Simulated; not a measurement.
# CdO2 under changes of volume

One of the cells (14.470 Å³/atom); the others are scaled copies at fixed shape and fractional positions:

```
Cd O
1.0
     3.47623    0.00000    0.00000
    -1.73811    3.01050    0.00000
     0.00000    0.00000    4.14808
Cd O
1 2
Cartesian
  0.0000 0.0000 0.0000
  0.0000 2.0070 1.0130
  1.7381 1.0035 3.1350
```

The cell comes from a database or a generator and needn't be the stable form of this composition.

- Program: an electronic-structure code
- Functional: r2SCAN
- Potentials or basis: all-electron LAPW, scalar-relativistic
- Cutoff: 311 eV (chosen from the basis error)
- Basis error allowed: 0.002 eV/atom
- k mesh: 9 × 9 × 7
- Occupations: fermi-dirac, width 0.05 eV
- Spin: no spin polarisation

| volume (Å³/atom) | energy over the lowest point (meV/atom) | pressure (GPa) | largest force (eV/Å) |
| --- | --- | --- | --- |
| 13.602 | 0.00 | -5.1 | 0.076 |
| 13.891 | 11.04 | -6.9 | 0.041 |
| 14.181 | 25.14 | -8.4 | 0.150 |
| 14.470 | 41.90 | -9.8 | 0.250 |
| 14.760 | 60.97 | -11.0 | 0.343 |
| 15.049 | ? | ? | ? |
| 15.338 | 104.87 | -12.9 | 0.510 |

Problem. What does the run at 15.049 Å³/atom give?

Solution. Energy over the lowest point 82.05 meV/atom; pressure -12.0 GPa; largest force 0.430 eV/Å.

Worked out: A Birch-Murnaghan fit of order 3 (a polynomial in V^(-2/3)) to the other rows has no minimum within the range. It gives 82.05 meV/atom at 15.049 Å³/atom, against the run's 82.05, and -dE/dV = -12.2 GPa, against -12.0.

Energies are extrapolated to zero smearing.

Run times: 7 timed runs behind this (r2SCAN single point; inputs of 3 atoms) needed 12 to 13 s of wall time each (median 13 s), on 2 threads of Arm Neoverse V2. Launch command: `dft run input.yaml --threads 2 --pin off --max-ram 8192MiB --backend cpu --events-out ev --progress --plain --runs-dir out`. The hosts were shared, and the program was a development build.
